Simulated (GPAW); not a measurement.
TiMo, 2 atoms in the cell. It takes space group Cmmm (No. 65, orthorhombic). The conventional cell has a = 3.187 Å, b = 4.721 Å, c = 4.251 Å, α = 90.00°, β = 90.00°, γ = 90.00°. Mo (site symmetry mmm) is surrounded by 4 Ti at 2.66 Å and 4 Mo at 2.85 Å. Ti (site symmetry mmm) is surrounded by 4 Mo at 2.66 Å and 4 Ti at 2.85 Å. The cell comes from a database or a generator and needn't be the stable form of this composition.

```yaml
Program: GPAW 26.7.0
Task: optical spectrum
Functional: AM05
Potentials_or_basis: PAW data sets generated in the run's folder for this functional
Cutoff: 400 eV
Basis: pw
k_mesh: 8 × 8 × 5
Occupations: fermi-dirac, width 0.05 eV
Spin: no spin polarisation
Eta: 0.1 eV
Response_ecut: 50 eV
Scissors: 0 eV
Kernel: RPA
Maxiter: 150
Response_k_mesh: 16 × 16 × 10
Domega0: 0.05 eV
Omega2: 10 eV
Response_bands: 33
Directions: "[\"x\", \"y\", \"z\"]"
Intraband: yes
```

Potentials or basis: PAW data sets generated in the run's folder for this functional, pw.

The run is started by

```console
$ gpaw-setup -f AM05 Mo Ti
$ OMP_NUM_THREADS=1 python run.py
```

Hardware: 1 thread of Arm Neoverse V2, on a shared host.

Task: Estimate the wall time of this run.

Result: It took 3.1 min on 1 thread of Arm Neoverse V2, on a shared host, peak memory 0.54 GiB. Counts: scf iterations 23, plane waves 591, bands 26, k points 63.
